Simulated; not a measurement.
TaSb2, 6 atoms in the cell. Symmetry: C2/m, No. 12, monoclinic system. The conventional cell has a = 10.275 Å, b = 3.698 Å, c = 8.358 Å, α = 90.00°, β = 120.53°, γ = 90.00°. Around Ta (site symmetry m) lie 8 Sb at 2.86 to 2.99 Å and 1 Ta at 3.11 Å. Sb (site symmetry m) is surrounded by 5 Ta at 2.92 to 2.99 Å and 3 Sb at 3.30 to 3.31 Å. Sb (site symmetry m) is surrounded by 3 Sb at 2.79 to 3.06 Å and 3 Ta at 2.86 to 2.91 Å. The cell is a database's computed one.

| Item | Value |
| --- | --- |
| Program | unnamed code |
| Task | relaxation of cell and atoms |
| Functional | PBEsol |
| Potentials or basis | built-in PAW |
| Cutoff | 420 eV (not typed: the program's choice for these potentials) |
| k mesh | 8 × 8 × 4 |
| Occupations | fermi-dirac, width 0.05 eV |
| Spin | no spin polarisation |
| Hubbard terms | Ta d U = 8 eV |
| Hubbard projectors | ortho-atomic (the default) |
| Double counting | fll (the default) |

Potentials or basis: built-in PAW.

Launch:

```console
$ dft run input.yaml --threads 2 --pin off --max-ram 5632MiB --backend cpu --events-out ev --progress --plain --runs-dir out
```

Hardware: 2 threads of Intel(R) Xeon(R) Platinum 8175M CPU @ 2.50GHz (Skylake/Cascade Lake), on a shared host.

Task: Estimate the wall time of this run.

Result: Wall time 7.9 min on 2 threads of Intel(R) Xeon(R) Platinum 8175M CPU @ 2.50GHz (Skylake/Cascade Lake) (shared host), peak memory 1.8 GiB. Counts: scf iterations 167, plane waves 2839, k points 78, bands 52, ion steps 8.
